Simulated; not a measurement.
Crystal: SnS2 (Berndtite-2T).

```
Sn S
1.0
     3.63900    0.00000    0.00000
    -1.81950    3.15147    0.00000
     0.00000    0.00000    5.86800
Sn S
1 2
Direct
  0.00000 0.00000 0.00000
  0.66667 0.33333 0.75000
  0.33333 0.66667 0.25000
```

* Program: an electronic-structure code
* Task: relaxation of cell and atoms
* Functional: RPBE
* Potentials or basis: built-in PAW
* Cutoff: 420 eV (not typed: the program's choice for these potentials)
* k mesh: 8 × 8 × 5
* Occupations: fermi-dirac, width 0.05 eV
* Spin: no spin polarisation

At the start: volume 22.43 Å³/atom.

Task: How do energy, volume and symmetry change on relaxing?

Result: It ends after 14 steps and the volume is 31.06 Å³/atom (+38.5 %); space group P-3m1 (No. 164, to 0.05 Å).

Step by step:
```
step  energy change (eV)  largest force (eV/Å)  volume (Å³)
   1              0.0000                0.2818        67.30
   2             -0.1367                0.1134        76.70
   3             -0.1706                0.0247        78.33
   4             -0.1936                0.0013        80.84
   5             -0.2012                0.0479        84.04
   6             -0.2014                0.0313        84.88
   7             -0.2016                0.0009        84.69
   8             -0.2152                0.0054        84.69
   9             -0.2202                0.0200        87.06
  10             -0.2232                0.0317        90.45
  11             -0.2235                0.0098        92.25
  12             -0.2234                0.0027        93.05
  13             -0.2234                0.0002        93.19
  14             -0.2259                0.0016        93.19
```

Final structure:
```xyz
3
Lattice="3.7397 0.0000 0.0000 -1.8699 3.2387 0.0000 0.0000 0.0000 7.6941" Properties=species:S:1:pos:R:3 pbc="T T T"
Sn    0.0000    0.0000    0.0000
S     1.8699    1.0796    6.2144
S     0.0000    2.1591    1.4797
```

Caveat: the volume moved by over 15 %; the plane-wave basis is chosen anew once the cell has moved, so the energies of steps on either side of that aren't comparable; this functional lacks dispersion, which binds the layers, so the pressure and a relaxed spacing across them are unreliable, and here the layers came unbound; the volume moved by +38 % from the deposited cell, more than functionals usually miss; the PAW data sets come from PBE, with cores solved anew for the run's functional, which leaves a small shift of forces and pressure.

Cost: the RPBE cell relaxation behind this (3 atoms in its input) took 16 s of wall time on 2 threads of Intel Xeon at 2.6 GHz (Ice Lake), with a peak memory of 0.46 GiB. Launch command: `dft run input.yaml --threads 2 --pin off --max-ram 5120MiB --backend cpu --events-out ev --progress --plain --runs-dir out`. The host was shared, and the program was a development build.
